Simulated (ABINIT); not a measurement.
# LaP (Fm-3m) in ABINIT: further runs, part 2 of 2

ABINIT 10.8.3 (patched build).

**4. Single point, LDA (cell relaxed)**

The input, run.abi:

```
pp_dirpath "./"
pseudos "La_sc.hgh, P.hgh"

acell 3*1.0 Angstrom
rprim
     0.0000000000     2.9699363300     2.9699363300
     2.9699363300     0.0000000000     2.9699363300
     2.9699363300     2.9699363300     0.0000000000
ntypat 2
znucl 57 15
natom 2
typat 1 2
xred
     0.0000000000     0.0000000000     0.0000000000
     0.5000000000     0.5000000000     0.5000000000
chkprim 0
chksymtnons 0
tolsym 1.0e-6

ecut 41.0

kptopt 1
ngkpt 6 6 6
nshiftk 1
shiftk 0.0 0.0 0.0

ixc 7

nband 15
occopt 3
tsmear 0.05 eV

nstep 100
tolvrs 1.0e-10

iomode 3
prtwf 0
prtden 0
prteig 0
prtebands 0
enunit 2
prtvol 2
```

Potentials or basis: HGH LDA semicore.

On the command line:

```console
> mpirun --bind-to none -np 4 abinit run.abi > log 2>&1
```

run.abo:

```text
.Version 10.8.3 of ABINIT
 Symmetries : space group Fm -3 m (#225); Bravais cF (face-center cubic)
================================================================================
 Values of the parameters that define the memory need of the present run
     intxc =       0    ionmov =       0      iscf =       7    lmnmax =       7
     lnmax =       7     mgfft =      48  mpssoang =       4    mqgrid =    3001
     natom =       2  nloc_mem =       1    nspden =       1   nspinor =       1
    nsppol =       1      nsym =      48    n1xccc =       0    ntypat =       2
    occopt =       3   xclevel =       1
       mpw =        4462          nfft =      110592          nkpt =          16
================================================================================
================================================================================

--------------------------------------------------------------------------------
------------- Echo of variables that govern the present computation ------------
--------------------------------------------------------------------------------
 -outvars: echo values of preprocessed input variables --------
            acell      1.8897261259E+00  1.8897261259E+00  1.8897261259E+00 Bohr
              amu      1.38905500E+02  3.09737620E+01
          chkprim           0
      chksymtnons           0
             ecut      4.10000000E+01 Hartree
           enunit           2
              ixc           7
         kptrlatt        6    0    0      0    6    0      0    0    6
          kptrlen      4.76225070E+01
            natom           2
            nband          15
            ngfft          48      48      48
             nkpt          16
            nstep         100
             nsym          48
           ntypat           2
           occopt           3
           prtden           0
        prtebands           0
           prteig           0
           prtvol           2
            prtwf           0
            rprim      0.0000000000E+00  2.9699363300E+00  2.9699363300E+00
                       2.9699363300E+00  0.0000000000E+00  2.9699363300E+00
                       2.9699363300E+00  2.9699363300E+00  0.0000000000E+00
          spgroup         225
           tolsym      1.00000000E-06
[... 343 lines left out ...]
 -27.21474  -10.66669  -10.56798  -10.28564   -3.03409    3.05800    3.93247    4.19072
   7.56367    9.40170    9.49414   10.35153   11.66800   12.25188   12.26639
 kpt#  13, nband= 15, wtk=  0.01389, kpt=  0.5000  0.5000  0.0000 (reduced coord)
 -27.21072  -10.72933  -10.38181  -10.38181   -3.67585    4.37764    4.90293    5.26545
   5.26545    9.06543   10.90828   10.90830   11.36810   11.60830   11.63904
 kpt#  14, nband= 15, wtk=  0.11111, kpt=  0.5000  0.3333  0.1667 (reduced coord)
 -27.22389  -10.70162  -10.40829  -10.28384   -3.07647    3.04364    3.94109    4.32124
   7.00215    9.47789    9.92609    9.95839   10.98285   11.85033   12.18605
 kpt#  15, nband= 15, wtk=  0.11111, kpt= -0.3333  0.3333  0.1667 (reduced coord)
 -27.21474  -10.71364  -10.47651  -10.33070   -3.03212    3.06818    4.01295    4.06572
   8.05965    8.21833   10.52739   10.87779   10.99864   11.69048   12.26618
 kpt#  16, nband= 15, wtk=  0.05556, kpt= -0.3333  0.5000  0.1667 (reduced coord)
 -27.21045  -10.64545  -10.47180  -10.43069   -3.34106    3.84538    4.26216    4.29931
   6.84423    9.27020   10.01808   10.92548   10.93776   11.83112   12.46870
 Total charge density [el/Bohr^3]
)     Maximum=    2.7440E-01  at reduced coord.    0.8958    0.9583    0.9583
)Next maximum=    2.7440E-01  at reduced coord.    0.1875    0.9583    0.9583
)     Minimum=    1.7015E-05  at reduced coord.    0.0000    0.0000    0.0000
)Next minimum=    3.6278E-05  at reduced coord.    0.5000    0.5000    0.5000
   Integrated=    1.6000E+01

--- !EnergyTerms
iteration_state     : {dtset: 1, }
comment             : Components of total free energy in Hartree
kinetic             :  1.10590646787016E+01
hartree             :  3.96167542298136E+00
xc                  : -6.01983846287422E+00
Ewald energy        : -3.51572064913950E+01
psp_core            :  2.47103117401990E+00
local_psp           : -1.58288444516327E+01
non_local_psp       :  1.02656728384570E+00
internal            : -3.84875508463534E+01
'-kT*entropy'       : -2.26518469378861E-04
total_energy        : -3.84877773648227E+01
total_energy_eV     : -1.04730577562352E+03
band_energy         : -3.68738343682763E+00
...

 Cartesian components of stress tensor (hartree/bohr^3)
  sigma(1 1)=  3.71498854E-05  sigma(3 2)=  0.00000000E+00
  sigma(2 2)=  3.71498854E-05  sigma(3 1)=  0.00000000E+00
  sigma(3 3)=  3.71498854E-05  sigma(2 1)=  0.00000000E+00

-Cartesian components of stress tensor (GPa)         [Pressure= -1.0930E+00 GPa]
- sigma(1 1)=  1.09298736E+00  sigma(3 2)=  0.00000000E+00
- sigma(2 2)=  1.09298736E+00  sigma(3 1)=  0.00000000E+00
- sigma(3 3)=  1.09298736E+00  sigma(2 1)=  0.00000000E+00

== END DATASET(S) ==============================================================
================================================================================

 -outvars: echo values of variables after computation  --------
            acell      1.8897261259E+00  1.8897261259E+00  1.8897261259E+00 Bohr
           etotal     -3.8487777365E+01
            fcart     -0.0000000000E+00 -0.0000000000E+00 -0.0000000000E+00
                      -0.0000000000E+00 -0.0000000000E+00 -0.0000000000E+00
            rprim      0.0000000000E+00  2.9699363300E+00  2.9699363300E+00
                       2.9699363300E+00  0.0000000000E+00  2.9699363300E+00
                       2.9699363300E+00  2.9699363300E+00  0.0000000000E+00
           strten      3.7149885404E-05  3.7149885404E-05  3.7149885404E-05
                       0.0000000000E+00  0.0000000000E+00  0.0000000000E+00
           xangst      0.0000000000E+00  0.0000000000E+00  0.0000000000E+00
                       2.9699363300E+00  2.9699363300E+00  2.9699363300E+00
             xred      0.0000000000E+00  0.0000000000E+00  0.0000000000E+00
                       5.0000000000E-01  5.0000000000E-01  5.0000000000E-01
 Calculation completed.
```

What came out:

- Free energy: -1047.3058 eV
- Pressure: -1.1 GPa
- Band gap on the k mesh: none (metal or under the smearing width)
- Valence electrons inside the program's atomic spheres: La 6.03; P 2.78

Caveat: HGH potentials are hard and often keep d shells in the core, so these values are rough. The run has no spin-orbit coupling, so splittings on La are missing.

**5. Relaxation of cell and atoms, PBEsol**

The input, run.abi:

```
# Pseudopotentials
pp_dirpath "./"
pseudos "La.upf, P.upf"

# Structure
acell 3*1.0 Angstrom
rprim
     0.0000000000     3.0125000000     3.0125000000
     3.0125000000     0.0000000000     3.0125000000
     3.0125000000     3.0125000000     0.0000000000
ntypat 2
znucl 57 15
natom 2
typat 1 2
chkprim 0
chksymtnons 0
tolsym 1.0e-6
xred
            0.0            0.0            0.0
            1/2            1/2            1/2

# Plane-wave basis
ecut 55.0
ecutsm 0.5

# k points
kptopt 1
ngkpt 6 6 6
nshiftk 1
shiftk 0.0 0.0 0.0

# Exchange and correlation
ixc -116133

# Bands and occupations
nband 15
occopt 3
tsmear 0.05 eV

# SCF cycle
nstep 80
tolvrs 1.0e-12

# Output
iomode 3
prteig 0
prtebands 0
prtwf 0
prtden 0

# Relaxation
ionmov 2
optcell 2
ntime 50
tolmxf 2.0e-5
dilatmx 1.08
```

Potentials or basis: PseudoDojo NC SR PBEsol v0.4.1 standard.

On the command line:

```console
> mpirun --bind-to none -np 4 abinit run.abi > log 2>&1
```

run.abo:

```text
.Version 10.8.3 of ABINIT
 Symmetries : space group Fm -3 m (#225); Bravais cF (face-center cubic)
================================================================================
 Values of the parameters that define the memory need of the present run
     intxc =       0    ionmov =       2      iscf =       7    lmnmax =       8
     lnmax =       8     mgfft =      60  mpssoang =       4    mqgrid =    3001
     natom =       2  nloc_mem =       1    nspden =       1   nspinor =       1
    nsppol =       1      nsym =      48    n1xccc =    2501    ntypat =       2
    occopt =       3   xclevel =       2
       mpw =        9077          nfft =      216000          nkpt =          16
================================================================================
================================================================================

--------------------------------------------------------------------------------
------------- Echo of variables that govern the present computation ------------
--------------------------------------------------------------------------------
 -outvars: echo values of preprocessed input variables --------
            acell      1.8897261259E+00  1.8897261259E+00  1.8897261259E+00 Bohr
              amu      1.38905500E+02  3.09737620E+01
          chkprim           0
      chksymtnons           0
          dilatmx      1.08000000E+00
             ecut      5.50000000E+01 Hartree
           ecutsm      5.00000000E-01 Hartree
           ionmov           2
              ixc     -116133
         kptrlatt        6    0    0      0    6    0      0    0    6
          kptrlen      4.83050094E+01
            natom           2
            nband          15
            ngfft          60      60      60
             nkpt          16
            nstep          80
             nsym          48
            ntime          50
           ntypat           2
           occopt           3
          optcell           2
           prtden           0
        prtebands           0
           prteig           0
            prtwf           0
            rprim      0.0000000000E+00  3.0125000000E+00  3.0125000000E+00
                       3.0125000000E+00  0.0000000000E+00  3.0125000000E+00
                       3.0125000000E+00  3.0125000000E+00  0.0000000000E+00
          spgroup         225
           tolmxf      2.00000000E-05
[... 542 lines left out ...]
    1      0.00000000000000     0.00000000000000     0.00000000000000
    2      2.98918982777909     2.98918982777909     2.98918982777909

 cartesian forces (hartree/bohr) at end:
    1     -0.00000000000000    -0.00000000000000    -0.00000000000000
    2     -0.00000000000000    -0.00000000000000    -0.00000000000000
 frms,max,avg= 0.0000000E+00 0.0000000E+00   0.000E+00  0.000E+00  0.000E+00 h/b

 cartesian forces (eV/Angstrom) at end:
    1     -0.00000000000000    -0.00000000000000    -0.00000000000000
    2     -0.00000000000000    -0.00000000000000    -0.00000000000000
 frms,max,avg= 0.0000000E+00 0.0000000E+00   0.000E+00  0.000E+00  0.000E+00 e/A
 length scales=  7.988539020052  7.988539020052  7.988539020052 bohr
              =  4.227352794953  4.227352794953  4.227352794953 angstroms
 Fermi (or HOMO) energy (hartree) =   0.23972   Average Vxc (hartree)=  -0.37284
 Eigenvalues (hartree) for nkpt=  16  k points:
 kpt#   1, nband= 15, wtk=  0.00463, kpt=  0.0000  0.0000  0.0000 (reduced coord)
  -0.92381   -0.31770   -0.31770   -0.31770   -0.09945    0.24291    0.24291    0.24291
   0.30297    0.30297    0.30297    0.33617    0.33617    0.33817    0.36033
      occupation numbers for kpt#   1
   2.00000    2.00000    2.00000    2.00000    2.00000    0.29864    0.29864    0.29864
   0.00000    0.00000    0.00000    0.00000    0.00000    0.00000    0.00000
 prteigrs : prtvol=0 or 1, do not print more k-points.

--- !EnergyTerms
iteration_state     : {dtset: 1, itime: 4, icycle: 1, }
comment             : Components of total free energy in Hartree
kinetic             :  1.10271761164416E+01
hartree             :  4.10182250170189E+00
xc                  : -1.03979927216175E+01
Ewald energy        : -3.49307574412844E+01
psp_core            :  1.61549195746749E+00
local_psp           : -1.83769658704379E+01
non_local_psp       :  4.81309723749376E+00
internal            : -4.21481282202351E+01
'-kT*entropy'       : -1.29257363136220E-04
total_energy        : -4.21482574775982E+01
total_energy_eV     : -1.14691251381798E+03
band_energy         : -2.80877700473075E+00
...

 Cartesian components of stress tensor (hartree/bohr^3)
  sigma(1 1)=  1.93881117E-08  sigma(3 2)=  0.00000000E+00
  sigma(2 2)=  1.93881117E-08  sigma(3 1)=  0.00000000E+00
  sigma(3 3)=  1.93881117E-08  sigma(2 1)=  0.00000000E+00

-Cartesian components of stress tensor (GPa)         [Pressure= -5.7042E-04 GPa]
- sigma(1 1)=  5.70417941E-04  sigma(3 2)=  0.00000000E+00
- sigma(2 2)=  5.70417941E-04  sigma(3 1)=  0.00000000E+00
- sigma(3 3)=  5.70417941E-04  sigma(2 1)=  0.00000000E+00

== END DATASET(S) ==============================================================
================================================================================

 -outvars: echo values of variables after computation  --------
            acell      7.9885390201E+00  7.9885390201E+00  7.9885390201E+00 Bohr
           etotal     -4.2148257478E+01
            fcart     -0.0000000000E+00 -0.0000000000E+00 -0.0000000000E+00
                      -0.0000000000E+00 -0.0000000000E+00 -0.0000000000E+00
            rprim      0.0000000000E+00  7.0710678119E-01  7.0710678119E-01
                       7.0710678119E-01  0.0000000000E+00  7.0710678119E-01
                       7.0710678119E-01  7.0710678119E-01  0.0000000000E+00
           strten      1.9388111730E-08  1.9388111733E-08  1.9388111733E-08
                       0.0000000000E+00  0.0000000000E+00  0.0000000000E+00
           xangst      0.0000000000E+00  0.0000000000E+00  0.0000000000E+00
                       2.9891898278E+00  2.9891898278E+00  2.9891898278E+00
             xred      0.0000000000E+00  0.0000000000E+00  0.0000000000E+00
                       5.0000000000E-01  5.0000000000E-01  5.0000000000E-01
 Calculation completed.
```

Results:

```yaml
Free_energy: -1146.9125 eV
Relaxed_volume: 26.71 Å³/atom
Relaxed_cell: a = 4.227 Å, b = 4.227 Å, c = 4.227 Å, α = 60.00°, β = 60.00°, γ = 60.00°
Space_group_after_relaxing_to_0.05_Å: Fm-3m (No. 225)
Energy_gained_by_relaxing: 3.5 meV/atom
Ionic_steps: 4
Pressure_after_relaxing: 0.0 GPa
Band_gap_on_the_k_mesh: none (metal or under the smearing width)
```

The path:
```tsv
step	energy change (eV)	largest force (eV/Å)	pressure (GPa)	volume (Å³)
1	0.0000	0.0000	-1.73	54.68
2	-0.0028	0.0000	-1.35	54.39
3	-0.0069	0.0000	0.03	53.40
4	-0.0069	0.0000	0.00	53.42
```

Final structure:
```yaml
crystal:
  lattice:
    - [0.00000, 2.98919, 2.98919]
    - [2.98919, 0.00000, 2.98919]
    - [2.98919, 2.98919, 0.00000]
  atoms:
    - { symbol: La, position: [0.00000, 0.00000, 0.00000] }
    - { symbol: P, position: [0.50000, 0.50000, 0.50000] }
```

The run has no spin-orbit coupling, so splittings on La are missing.

**6. Single point, PBEsol (cell relaxed)**

The input, run.abi:

```
pp_dirpath "./"
pseudos "La.upf, P.upf"

acell 4.2273527981 4.2273527981 4.2273527981 Angstrom
rprim
     0.0000000000     0.7071067812     0.7071067812
     0.7071067812     0.0000000000     0.7071067812
     0.7071067812     0.7071067812     0.0000000000
ntypat 2
znucl 57 15
natom 2
typat 1 2
xred
     0.0000000000     0.0000000000     0.0000000000
     0.5000000000     0.5000000000     0.5000000000
chkprim 0
chksymtnons 0
tolsym 1.0e-6

ecut 1496.626244 eV

kptopt 1
ngkpt 6 6 6
nshiftk 1
shiftk 0.0 0.0 0.0

ixc -116133

nband 15
occopt 3
tsmear 0.00183747

nstep 100
tolvrs 1.0e-10

iomode 3
prtwf 0
prtden 0
prteig 0
prtebands 0
enunit 2
```

Potentials or basis: PseudoDojo NC SR PBEsol v0.4.1 standard.

On the command line:

```console
> mpirun --bind-to none -np 4 abinit run.abi > log 2>&1
```

run.abo:

```text
.Version 10.8.3 of ABINIT
 Symmetries : space group Fm -3 m (#225); Bravais cF (face-center cubic)
================================================================================
 Values of the parameters that define the memory need of the present run
     intxc =       0    ionmov =       0      iscf =       7    lmnmax =       8
     lnmax =       8     mgfft =      54  mpssoang =       4    mqgrid =    3001
     natom =       2  nloc_mem =       1    nspden =       1   nspinor =       1
    nsppol =       1      nsym =      48    n1xccc =    2501    ntypat =       2
    occopt =       3   xclevel =       2
       mpw =        7039          nfft =      157464          nkpt =          16
================================================================================
================================================================================

--------------------------------------------------------------------------------
------------- Echo of variables that govern the present computation ------------
--------------------------------------------------------------------------------
 -outvars: echo values of preprocessed input variables --------
            acell      7.9885390260E+00  7.9885390260E+00  7.9885390260E+00 Bohr
              amu      1.38905500E+02  3.09737620E+01
          chkprim           0
      chksymtnons           0
             ecut      5.50000000E+01 Hartree
           enunit           2
              ixc     -116133
         kptrlatt        6    0    0      0    6    0      0    0    6
          kptrlen      4.79312342E+01
            natom           2
            nband          15
            ngfft          54      54      54
[... 193 lines left out ...]
kinetic             :  1.10271731239812E+01
hartree             :  4.10182208655755E+00
xc                  : -1.03979926501250E+01
Ewald energy        : -3.49307574146151E+01
psp_core            :  1.61549195376726E+00
local_psp           : -1.83769655958006E+01
non_local_psp       :  4.81309994796649E+00
internal            : -4.21481285482682E+01
'-kT*entropy'       : -1.29258439397337E-04
total_energy        : -4.21482578067076E+01
total_energy_eV     : -1.14691252277350E+03
band_energy         : -2.80877788367231E+00
...

 Cartesian components of stress tensor (hartree/bohr^3)
  sigma(1 1)=  1.79133836E-07  sigma(3 2)=  0.00000000E+00
  sigma(2 2)=  1.79133836E-07  sigma(3 1)=  0.00000000E+00
  sigma(3 3)=  1.79133836E-07  sigma(2 1)=  0.00000000E+00

-Cartesian components of stress tensor (GPa)         [Pressure= -5.2703E-03 GPa]
- sigma(1 1)=  5.27029940E-03  sigma(3 2)=  0.00000000E+00
- sigma(2 2)=  5.27029940E-03  sigma(3 1)=  0.00000000E+00
- sigma(3 3)=  5.27029940E-03  sigma(2 1)=  0.00000000E+00

== END DATASET(S) ==============================================================
================================================================================

 -outvars: echo values of variables after computation  --------
            acell      7.9885390260E+00  7.9885390260E+00  7.9885390260E+00 Bohr
           etotal     -4.2148257807E+01
            fcart     -0.0000000000E+00 -0.0000000000E+00 -0.0000000000E+00
                      -0.0000000000E+00 -0.0000000000E+00 -0.0000000000E+00
            rprim      0.0000000000E+00  7.0710678120E-01  7.0710678120E-01
                       7.0710678120E-01  0.0000000000E+00  7.0710678120E-01
                       7.0710678120E-01  7.0710678120E-01  0.0000000000E+00
           strten      1.7913383569E-07  1.7913383569E-07  1.7913383569E-07
                       0.0000000000E+00  0.0000000000E+00  0.0000000000E+00
           xangst      0.0000000000E+00  0.0000000000E+00  0.0000000000E+00
                       2.9891898301E+00  2.9891898301E+00  2.9891898301E+00
             xred      0.0000000000E+00  0.0000000000E+00  0.0000000000E+00
                       5.0000000000E-01  5.0000000000E-01  5.0000000000E-01
 Calculation completed.
```

Results:

| Item | Value |
| --- | --- |
| Free energy | -1146.9125 eV |
| Pressure | 0.0 GPa |
| Band gap on the k mesh | none (metal or under the smearing width) |
| Valence electrons inside the program's atomic spheres | La 6.05; P 2.76 |

Levels at points of the mesh, in eV from the Fermi level:
| k point | band 4 | band 5 | band 6 | band 7 | band 8 | band 9 | band 10 | band 11 | band 12 | band 13 |
| --- | --- | --- | --- | --- | --- | --- | --- | --- | --- | --- |
| (0.00, 0.00, 0.00) | -15.17 | -9.23 | 0.09 | 0.09 | 0.09 | 1.72 | 1.72 | 1.72 | 2.62 | 2.62 |
| (0.50, 0.00, 0.00) | -15.22 | -7.63 | -3.16 | -1.74 | -1.74 | 2.50 | 2.82 | 2.82 | 3.12 | 3.14 |
| (0.50, 0.50, 0.00) | -15.39 | -8.85 | -0.87 | -0.23 | -0.10 | -0.10 | 2.98 | 3.01 | 3.10 | 3.11 |

Spin-orbit coupling is left out, which matters for the levels of La.
